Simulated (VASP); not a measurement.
# MgF2 (Sellaite) (P4_2/mnm) in VASP: single point with LDA

Aim: the single point of MgF2 (Sellaite) with LDA.

Program: VASP 6.6.1. These are calculated values, not measurements. Logs are shortened: lines on timing, memory, paths and dates and some standing lists are left out, and cuts for length are marked.

### 1 The crystal as given

It takes space group P4_2/mnm (No. 136, tetragonal). Conventional cell: a = 4.557 Å, b = 4.557 Å, c = 3.014 Å, α = 90.00°, β = 90.00°, γ = 90.00°. F (site symmetry m2m) is surrounded by 3 Mg at 1.95 to 1.97 Å. Mg (site symmetry mmm) is surrounded by 6 F at 1.95 to 1.97 Å.

### 2 Single point, LDA

Contents of INCAR:

```
SYSTEM = MgF2
  PREC = Accurate
  ENCUT = 520
  EDIFF = 1E-7
  ISMEAR = 0
  SIGMA = 0.02
  LREAL = .False.
  LASPH = .True.
  NELM = 80
  ALGO = Normal
  ISIF = 2
  LWAVE = .False.
  LCHARG = .False.
  NBANDS = 25
```

Contents of KPOINTS:

```
regular mesh
0
Gamma
  6 6 8
  0 0 0
```

Contents of POSCAR:

```
MgF2
1.0
    4.5570840272      0.0000000000      0.0000000000
    0.0000000000      4.5570840272      0.0000000000
    0.0000000000      0.0000000000      3.0136406216
F Mg
4 2
Direct
    0.3029892288      0.3029892288      0.0000000000
    0.1970107712      0.8029892288      0.5000000000
    0.6970107712      0.6970107712      0.0000000000
    0.8029892288      0.1970107712      0.5000000000
    0.0000000000      0.0000000000      0.0000000000
    0.5000000000      0.5000000000      0.5000000000
```

Potentials or basis: VASP PAW LDA potentials, release 64 (F, Mg).

On the command line:

```bash
$ cat potpaw_LDA.64/F/POTCAR potpaw_LDA.64/Mg/POTCAR > POTCAR
$ mpirun -np 1 vasp_std > vasp.out
```

OUTCAR:

```text
SYSTEM = MgF2
   PREC = Accurate
   ENCUT = 520
   EDIFF = 1E-7
   ISMEAR = 0
   LREAL = .False.
   LASPH = .True.
   NELM = 80
   ISIF = 2

 ion  position               nearest neighbor table
   1  0.303  0.303  0.000-   5 1.95   6 1.97   6 1.97
   2  0.197  0.803  0.500-   6 1.95   5 1.97   5 1.97
   3  0.697  0.697  0.000-   5 1.95   6 1.97   6 1.97
   4  0.803  0.197  0.500-   6 1.95   5 1.97   5 1.97
   5  0.000  0.000  0.000-   1 1.95   3 1.95   2 1.97   4 1.97   2 1.97   4 1.97   6 3.56   6 3.56
                             6 3.56   6 3.56   6 3.56   6 3.56   6 3.56   6 3.56
   6  0.500  0.500  0.500-   2 1.95   4 1.95   3 1.97   1 1.97   1 1.97   3 1.97   5 3.56   5 3.56
                             5 3.56   5 3.56   5 3.56   5 3.56   5 3.56   5 3.56

  LATTYP: Found a simple tetragonal cell.
 ALAT       =     4.5570840272
 C/A-ratio  =     0.6613089870

  Lattice vectors:

 A1 = (   4.5570840272,   0.0000000000,   0.0000000000)
 A2 = (   0.0000000000,   4.5570840272,   0.0000000000)
 A3 = (   0.0000000000,   0.0000000000,   3.0136406216)

Analysis of symmetry for initial positions (statically):
=====================================================================
 Subroutine PRICEL returns:
 Original cell was already a primitive cell.

 Routine SETGRP: Setting up the symmetry group for a
 simple tetragonal supercell.

 Subroutine GETGRP returns: Found 16 space group operations
 (whereof  8 operations were pure point group operations)
 out of a pool of 16 trial point group operations.

The static configuration has the point symmetry D_2h.
 The point group associated with its full space group is D_4h.

Analysis of symmetry for dynamics (positions and initial velocities):
=====================================================================
 Subroutine PRICEL returns:
 Original cell was already a primitive cell.

 Routine SETGRP: Setting up the symmetry group for a
 simple tetragonal supercell.

 Subroutine GETGRP returns: Found 16 space group operations
 (whereof  8 operations were pure point group operations)
 out of a pool of 16 trial point group operations.

The dynamic configuration has the point symmetry D_2h.
 The point group associated with its full space group is D_4h.

 Subroutine INISYM returns: Found 16 space group operations
 (whereof  8 operations are pure point group operations),
 and found     1 'primitive' translations

----------------------------------------------------------------------------------------

                                     Primitive cell

  volume of cell :      62.5843

  direct lattice vectors                    reciprocal lattice vectors
     4.557084027  0.000000000  0.000000000     0.219438569  0.000000000  0.000000000
     0.000000000  4.557084027  0.000000000     0.000000000  0.219438569  0.000000000
     0.000000000  0.000000000  3.013640622     0.000000000  0.000000000  0.331824569

  length of vectors
     4.557084027  4.557084027  3.013640622     0.219438569  0.219438569  0.331824569

  position of ions in fractional coordinates (direct lattice)
     0.302989229  0.302989229  0.000000000
     0.197010771  0.802989229  0.500000000
     0.697010771  0.697010771  0.000000000
     0.802989229  0.197010771  0.500000000
     0.000000000  0.000000000  0.000000000
     0.500000000  0.500000000  0.500000000

  ion indices of the primitive-cell ions
   primitive index   ion index
                 1           1
                 2           2
                 3           3
                 4           4
                 5           5
                 6           6

----------------------------------------------------------------------------------------

 KPOINTS: regular mesh

Automatic generation of k-mesh.
 Grid dimensions read from file:
 generate k-points for:    6    6    8

 Generating k-lattice:

  Cartesian coordinates                     Fractional coordinates (reciprocal lattice)
     0.036573095  0.000000000  0.000000000     0.166666667  0.000000000  0.000000000
     0.000000000  0.036573095  0.000000000     0.000000000  0.166666667  0.000000000
     0.000000000  0.000000000  0.041478071     0.000000000  0.000000000  0.125000000

  Length of vectors
     0.036573095  0.036573095  0.041478071

  Shift w.r.t. Gamma in fractional coordinates (k-lattice)
     0.000000000  0.000000000  0.000000000

 Subroutine IBZKPT returns following result:
 ===========================================

 Found     50 irreducible k-points:

 Following reciprocal coordinates:
            Coordinates               Weight
  0.000000  0.000000  0.000000      1.000000
  0.166667  0.000000  0.000000      4.000000
  0.333333  0.000000  0.000000      4.000000
  0.500000  0.000000  0.000000      2.000000
  0.166667  0.166667  0.000000      4.000000
  0.333333  0.166667  0.000000      8.000000
[... 16 lines left out ...]
  0.333333  0.000000  0.250000      8.000000
  0.500000  0.000000  0.250000      4.000000
 [... further k-points ...]
   k-points           NKPTS =     50   k-points in BZ     NKDIM =     50   number of bands    NBANDS=     25
   number of dos      NEDOS =    301   number of ions     NIONS =      6
   total plane-waves  NPLWV =  31104
   dimension x,y,z NGX =    36 NGY =   36 NGZ =   24
   dimension x,y,z NGXF=    72 NGYF=   72 NGZF=   48
   ions per type =               4   2
   NGX,Y,Z   is equivalent  to a cutoff of  13.13, 13.13, 13.24 a.u.
   NGXF,Y,Z  is equivalent  to a cutoff of  26.27, 26.27, 26.48 a.u.
 SYSTEM =  MgF2
   PREC   = accura    normal or accurate (medium, high low for compatibility)
   ISTART =      0    job   : 0-new  1-cont  2-samecut
   ICHARG =      2    charge: 1-file 2-atom 10-const
   ISPIN  =      1    spin polarized calculation?
   LNONCOLLINEAR =      F non collinear calculations
   LSORBIT =      F    spin-orbit coupling
   LASPH  =      T    aspherical Exc in radial PAW
   ENCUT  =  520.0 eV  38.22 Ry    6.18 a.u.   8.47  8.47  5.60*2*pi/ulx,y,z
   NELM   =     80;   NELMIN=  2; NELMDL= -5     # of ELM steps
   EDIFF  = 0.1E-06   stopping-criterion for ELM
   LREAL  =      F    real-space projection
   EDIFFG = 0.1E-05   stopping-criterion for IOM
   NSW    =      0    number of steps for IOM
   IBRION =     -1    ionic relax: 0-MD 1-quasi-New 2-CG
   NFREE  =      0    steps in history (QN), initial steepest desc. (CG)
   ISIF   =      2    stress and relaxation
   ISYM   =      2    0-nonsym 1-usesym 2-fastsym
   POTIM  = 0.5000    time-step for ionic-motion
   TEBEG  =    0.0;   TEEND  =   0.0 temperature during run
   PSTRESS=    0.0 pullay stress
   NELECT =      32.0000    total number of electrons
   NUPDOWN=      -1.0000    fix difference up-down
   EMIN   =  10.00;   EMAX   =-10.00  energy-range for DOS
   EFERMI =   0.00;   METHOD = LEGACY
   ISMEAR =     0;   SIGMA  =   0.02  broadening in eV -4-tet -1-fermi 0-gaus
   EFERMI_NEDOS =   21; number of points for ismear=-14 and -15
   IALGO  =     38    algorithm
   IMIX   =      4    mixing-type and parameters
     AMIX     =   0.40;   BMIX     =  1.00
     AMIX_MAG =   1.60;   BMIX_MAG =  1.00
  volume/ion in A,a.u.               =      10.43        70.39
  Fermi-wavevector in a.u.,A,eV,Ry     =   1.309090  2.473822 23.316545  1.713718
  Thomas-Fermi vector in A             =   2.439713
   LORBIT       =      0    0 simple, 1 ext, 2 COOP (PROOUT), +10 PAW based schemes
   GGA     = CA    functional components
   LHFCALC =     F    Hartree Fock is set to
   AEXX    =    0.0000 exact exchange contribution
   IVDW    =     0    specifies the selected vdW correction
   LEPSILON=     F    determine dielectric tensor
   LRPA    =     F    only Hartree local field effects (RPA)
 non-spin polarized calculation
 Gauss-broadening in eV      SIGMA  =   0.02
  energy-cutoff  :      520.00
  volume of cell :       62.58
 maximum number of plane-waves:      1720
 NGX is ok and might be reduce to    36
   NGX = 17   NGY = 17   NGZ = 11

 number of electron      32.0000029 magnetization

 Free energy of the ion-electron system (eV)
  ---------------------------------------------------
  ext. energy  EPLUGINS =         0.00000000
  ---------------------------------------------------
  free energy    TOTEN  =       -35.07985077 eV

  energy without entropy =      -35.07985077  energy(sigma->0) =      -35.07985077

 E-fermi :  -1.2351     XC(G=0): -10.6779

 val. band max:       -1.3212760855   @ k =   0.0000   0.0000   0.0000
 cond. band min:       5.7274330832   @ k =   0.0000   0.0000   0.0000
 fundamental gap:      7.0487091688
 Fermi energy:        -1.2350547582

 k-point     1 :       0.0000    0.0000    0.0000
  band No.  band energies     occupation
      1     -21.8714      2.00000
      2     -20.9248      2.00000
      3     -20.9248      2.00000
      4     -20.8187      2.00000
      5      -5.6702      2.00000
      6      -4.0913      2.00000
[... 17 lines left out ...]
     24      17.2544      0.00000
     25      17.2544      0.00000

 k-point     2 :       0.1667    0.0000    0.0000
  band No.  band energies     occupation
      1     -21.8196      2.00000
      2     -21.0286      2.00000
      3     -20.9105      2.00000
      4     -20.7898      2.00000
      5      -5.5602      2.00000
      6      -4.0400      2.00000
[... 17 lines left out ...]
     24      16.9730      0.00000
     25      17.3177      0.00000

 k-point     3 :       0.3333    0.0000    0.0000
  band No.  band energies     occupation
      1     -21.6735      2.00000
      2     -21.2302      2.00000
      3     -20.8724      2.00000
      4     -20.7899      2.00000
      5      -5.2723      2.00000
      6      -4.4296      2.00000
[... 552 lines left out ...]
 k-point    23 :       0.3333    0.0000    0.2500
  band No.  band energies     occupation
      1     -21.4758      2.00000
      2     -21.1310      2.00000
      3     -20.8547      2.00000
      4     -20.8208      2.00000
      5      -4.9569      2.00000
      6      -4.2972      2.00000
[... 17 lines left out ...]
     24      15.3048      0.00000
     25      15.9065      0.00000

 k-point    24 :       0.5000    0.0000    0.2500
  band No.  band energies     occupation
      1     -21.3093      2.00000
      2     -21.3093      2.00000
      3     -20.8335      2.00000
      4     -20.8335      2.00000
      5      -4.6346      2.00000
      6      -4.6346      2.00000
[... 17 lines left out ...]
     24      14.8702      0.00000
     25      16.3003      0.00000

 [... further k-points ...]
[... 5 lines left out ...]
  --------------------------------------------------------------------------------------
  -------------------------------------------------------------------------------------
  Total       -0.7834761     -0.7834761     -0.6849287      0.0000000      0.0000000      0.0000000
  in kB      -20.0572229    -20.0572229    -17.5343797      0.0000000      0.0000000      0.0000000
  external PRESSURE =     -19.2162752 kB  Pullay stress =       0.0000000 kB

 VOLUME and BASIS-vectors are now :
 -----------------------------------------------------------------------------
  energy-cutoff  :      520.00
  volume of cell :       62.58
      direct lattice vectors                 reciprocal lattice vectors
     4.557084027  0.000000000  0.000000000     0.219438569  0.000000000  0.000000000
     0.000000000  4.557084027  0.000000000     0.000000000  0.219438569  0.000000000
     0.000000000  0.000000000  3.013640622     0.000000000  0.000000000  0.331824569

 POSITION                                       TOTAL-FORCE (eV/Angst)
 -----------------------------------------------------------------------------------
      1.38075      1.38075      0.00000        -0.009622     -0.009622     -0.000000
      0.89779      3.65929      1.50682         0.009622     -0.009622      0.000000
      3.17634      3.17634      0.00000         0.009622      0.009622      0.000000
      3.65929      0.89779      1.50682        -0.009622      0.009622      0.000000
      0.00000      0.00000      0.00000         0.000000     -0.000000      0.000000
      2.27854      2.27854      1.50682         0.000000     -0.000000      0.000000
 -----------------------------------------------------------------------------------
    total drift:                                0.000000      0.000000      0.000000

  FREE ENERGIE OF THE ION-ELECTRON SYSTEM (eV)
  ---------------------------------------------------
  free  energy   TOTEN  =       -35.0798507677 eV

  energy  without entropy=      -35.0798507677  energy(sigma->0) =      -35.07985077
```

Run time: 40 s. Hardware: 1 thread of Intel Xeon Platinum 8488C (Sapphire Rapids), shared host; peak memory 0.19 GiB.

What came out:

```yaml
Free_energy: -35.0799 eV
Pressure: -1.9 GPa
Largest_force: 0.014 eV/Å
Band_gap_on_the_k_mesh: 7.05 eV, direct
```

Forces in eV/Å, atoms in the order of the input:
```
F   -0.010 -0.010  0.000
F    0.010 -0.010  0.000
F    0.010  0.010  0.000
F   -0.010  0.010  0.000
Mg   0.000  0.000  0.000
Mg   0.000  0.000  0.000
```

Levels at points of the mesh, in eV from the valence-band top:
```csv
k point,band 12,band 13,band 14,band 15,band 16,band 17,band 18,band 19,band 20,band 21
"(0.00, 0.00, 0.00)",-1.31,-0.76,-0.33,-0.33,0.00,7.05,12.11,12.11,13.49,14.32
"(0.50, 0.00, 0.00)",-1.48,-1.04,-1.04,-0.41,-0.41,9.50,9.50,13.35,13.35,15.50
"(0.50, 0.50, 0.00)",-1.37,-1.01,-1.01,-0.85,-0.85,11.21,11.21,11.31,11.31,17.28
"(0.00, 0.00, 0.50)",-1.52,-1.28,-1.28,-0.93,-0.93,11.82,11.82,14.80,14.80,15.21
"(0.50, 0.00, 0.50)",-1.46,-0.79,-0.79,-0.72,-0.72,12.68,12.68,13.48,13.48,15.63
"(0.50, 0.50, 0.50)",-1.48,-0.66,-0.66,-0.51,-0.51,13.11,13.11,13.39,13.39,14.53
```
